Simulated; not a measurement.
# Gd (Gadolinium): how the settings move a single-point run

Aim: see which settings change the result for Gd (Gadolinium), by how much, and at what cost.

Method: reference: DFT, r2SCAN, all-electron LAPW, scalar-relativistic.

### Step 1. The structure to begin with

It takes space group P6_3/mmc (No. 194, hexagonal). Conventional cell: a = 3.842 Å, b = 3.842 Å, c = 6.111 Å, α = 90.00°, β = 90.00°, γ = 120.00°. Gd (site symmetry -6m2) has 12 Gd at 3.78 to 3.84 Å as nearest neighbours.

Coordinates:

```xyz
2
Lattice="3.8422 0.0000 0.0000 -1.9211 3.3275 0.0000 0.0000 0.0000 6.1106" Properties=species:S:1:pos:R:3 pbc="T T T"
Gd    0.0000    2.2183    1.5276
Gd    1.9211    1.1092    4.5829
```

### Step 2. Baseline

The input, input.yaml:

```yaml
crystal:
  lattice:
    - [3.8422404839, 0.0, 0.0]
    - [-1.921120242, 3.3274778666, 0.0]
    - [0.0, 0.0, 6.1105995111]
  atoms:
    - { symbol: Gd, position: [0.3333333333, 0.6666666667, 0.25], spin: 7.0 }
    - { symbol: Gd, position: [0.6666666667, 0.3333333333, 0.75], spin: 7.0 }
magnetization:
  spin_polarized: true
kpoints:
  mp_grid: { grid: [9, 9, 5] }
scf:
  occupations: { method: fermi_dirac, width: 0.05 }
hamiltonian:
  xc: r2scan
  pseudopotentials: { kind: all_electron, lapw: { basis_error: 0.001 } }
output:
  forces: true
  stress: true
  eigenvalues: false
  populations: true
```

Command:

```console
dft run input.yaml --threads 1 --pin off --max-ram 3072MiB --backend cpu --events-out ev --progress --plain --runs-dir out
```

### Step 3. Variant: hubbard.sites [{species: Gd, l: f, u_eff: 1.0}], hubbard.double_counting fll

input.yaml: that of step 2 with these lines changed.

```diff
@@ -17,2 +17,3 @@
   pseudopotentials: { kind: all_electron, lapw: { basis_error: 0.001 } }
+  hubbard: { sites: [{ species: Gd, l: f, u_eff: 1.0 }], double_counting: fll }
 output:
```

**Question.** What will these runs give? Wanted: for each run, ending; energy change; pressure; abs. moment; force.

**Answer**, as computed:

| run | ending | energy change | pressure (GPa) | abs. moment (μB) | force (eV/Å) | cycles | time |
| --- | --- | --- | --- | --- | --- | --- | --- |
| reference | converged | 0 | -4.3 | 16.02 | 0.00 | 16 | 60 s |
| 1: hubbard.sites [{species: Gd, l: f, u_eff: 1.0}], hubbard.double_counting fll | converged | +9.0 meV/atom (U changed: no physical gain or loss) | -4.3 | 16.03 | 0.00 | 15 | 61 s |

Residual by cycle in the longest SCF loop of each run; runs are numbered as in the table. The quantity is the density residual dr2, in eV.

```
cycle  reference    run 1
    1     0.0608   0.0608
    2     0.0513   0.0512
    4      0.028    0.028
    5     0.0211    0.021
    6    0.00643  0.00613
    8     5.5e-4   5.1e-4
    9     9.8e-5   8.6e-5
   11     9.7e-6   8.8e-6
   12     2.3e-6   1.7e-6
   13     4.3e-7   3.9e-7
   15     1.9e-8   1.9e-8
   16     8.1e-9        -
```

What this shows: Changing the Hubbard U moves the energy by +9.0 meV/atom. The U term adds an energy of its own, so the shift says nothing about which run is better. Cost: 15 SCF cycles against 16. A changed U is a change of model: its shifts are not errors of convergence.

Cost: of two timed runs behind this (inputs of 2 atoms), the shorter needed 60 s of wall time and the longer 61 s, on one thread of Arm Neoverse V1. The hosts were shared with other jobs. The program was a development build.
